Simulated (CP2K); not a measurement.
Runs of CP2K 2026.2 on ZrC. It takes space group Fm-3m (No. 225, cubic). Conventional cell: a = 4.730 Å, b = 4.730 Å, c = 4.730 Å, α = 90.00°, β = 90.00°, γ = 90.00°. Zr (site symmetry m-3m) has 6 C at 2.36 to 2.37 Å as nearest neighbours. C (site symmetry m-3m) is surrounded by 6 Zr at 2.36 to 2.37 Å. 

```csv
task,level,potentials or basis,cell,k mesh,smearing,EPS_DEFAULT,MIXING BETA (1/bohr),NGRIDS,REL_CUTOFF (Ry),CUTOFF of the grids,gap on the mesh (eV),pressure (GPa),V0 of scaled cells (Å³/atom),B0 (GPa)
single point,PBE,"GTH_POTENTIALS Zr GTH-PBE-q12, C GTH-PBE-q4; DZVP-MOLOPT-SR-GTH basis",as given,7 × 7 × 7,fermi-dirac 0.05 eV,1.0E-9,1.5,4,60,450 Ry,none,(c),-,-
band structure,revPBE+D3(BJ),"POTENTIAL_UZH Zr GTH-PBE-q12, C GTH-PBE-q4; TZVP-MOLOPT-PBE-GTH basis",cell strained at random at fixed volume,10 × 10 × 10,gaussian 0.05 eV,1.0E-10,1.5 1/bohr,4,60 Ry,450 Ry,none,-8.6,-,-
band structure,PBEsol,"POTENTIAL_UZH Zr GTH-PBE-q12, C GTH-PBE-q4; TZVP-MOLOPT-PBE-GTH basis",as given,10 × 10 × 10,fermi-dirac 0.05 eV,1.0E-9,1.5 1/bohr,4,60 Ry,450 Ry,none,-5.8,-,-
single point,PBE,"POTENTIAL_UZH Zr GTH-PBE-q12, C GTH-PBE-q4; TZVP-MOLOPT-PBE-GTH basis",as given,10 × 10 × 10,fermi-dirac 0.05 eV,1.0E-10,1.5 1/bohr,5,60 Ry,450 Ry,none,-1.0,-,-
band structure,PBE,"POTENTIAL_UZH Zr GTH-PBE-q12, C GTH-PBE-q4; TZVP-MOLOPT-PBE-GTH basis",as given,10 × 10 × 10,fermi-dirac 0.05 eV,1.0E-9,1.5 1/bohr,4,60 Ry,450 Ry,none,-1.0,-,-
equation of state,PBEsol,"POTENTIAL_UZH Zr GTH-PBE-q12, C GTH-PBE-q4; TZVP-MOLOPT-PBE-GTH basis",as given,10 × 10 × 10,fermi-dirac 0.05 eV,1.0E-9,1.5 1/bohr,5,60 Ry,450 Ry,-,-,(a),233
band structure,TB-mBJ,"POTENTIAL_UZH Zr GTH-PBE-q12, C GTH-PBE-q4; TZVP-MOLOPT-PBE-GTH basis",as given,10 × 10 × 10,fermi-dirac 0.05 eV,1.0E-9,1.5 1/bohr,4,60 Ry,700 Ry,none,-,-,-
equation of state,PBE,"POTENTIAL_UZH Zr GTH-PBE-q12, C GTH-PBE-q4; TZVP-MOLOPT-PBE-GTH basis",as given,10 × 10 × 10,fermi-dirac 0.05 eV,1.0E-10,1.5 1/bohr,4,60 Ry,450 Ry,-,-,13.17,(b)
band structure,r2SCAN,"POTENTIAL_UZH Zr GTH-SCAN-q12, C GTH-SCAN-q4; TZVP-MOLOPT-SCAN-GTH basis",as given,10 × 10 × 10,fermi-dirac 0.0259 eV,1.0E-9,1.5 1/bohr,4,60 Ry,700 Ry,none,-0.8,-,-
band structure,LDA,"GTH_POTENTIALS Zr GTH-PADE-q12, C GTH-PADE-q4; TZVP-MOLOPT-PBE-GTH basis",as given,10 × 10 × 10,fermi-dirac 0.1 eV,1.0E-9,1.5 1/bohr,4,60 Ry,450 Ry,none,-12.9,-,-
relaxation of cell and atoms,revPBE+D3(BJ),"POTENTIAL_UZH Zr GTH-PBE-q12, C GTH-PBE-q4; TZVP-MOLOPT-PBE-GTH basis",relaxed,10 × 10 × 10,fermi-dirac 0.05 eV,1.0E-10,1.5 1/bohr,5,60 Ry,450 Ry,none,0.0,-,-
```

Alike in all rows: no spin polarisation.

Q: Estimate the missing entries.

A: (a) 12.88; (b) 220; (c) -4.2.

Caveats: the basis of atomic orbitals isn't converged, which shifts pressures, moduli and gaps; the potentials were made for another functional, which shifts forces and pressure (some runs); pairwise dispersion overbinds metals, which lowers pressure and volume (some runs); this is a model potential without an energy functional, so only levels have meaning (some runs); the printed path begins after the first move (some runs); the run breaks the cell's symmetry a little (some runs).

A k mesh can miss the band edges, and the runs leave out spin-orbit coupling on Zr.

A gap of «none» marks a metal or a gap under the smearing width.

Not every run made on this cell is shown here.

Timing: 11 timed runs behind this (inputs of 2 atoms) took 49 s to 34 min of wall time each (median 3.6 min), on 1 to 2 threads of various Arm Neoverse and Intel Xeon processors. Among them: PBE band structure, 68 s on 2 threads; PBEsol band structure, 69 s on 2 threads; r2SCAN band structure, 3.6 min on 2 threads; revPBE+D3(BJ) band structure, 4 min on one thread; TB-mBJ band structure, 15 min on 2 threads; revPBE+D3(BJ) cell relaxation, 34 min on one thread. Launch command of the longest: `OMP_NUM_THREADS=1 cp2k.psmp -i zrc_vcrelax.inp -o zrc_vcrelax.out`. This isn't a like-for-like benchmark. The hosts were shared with other jobs, which can slow a run.
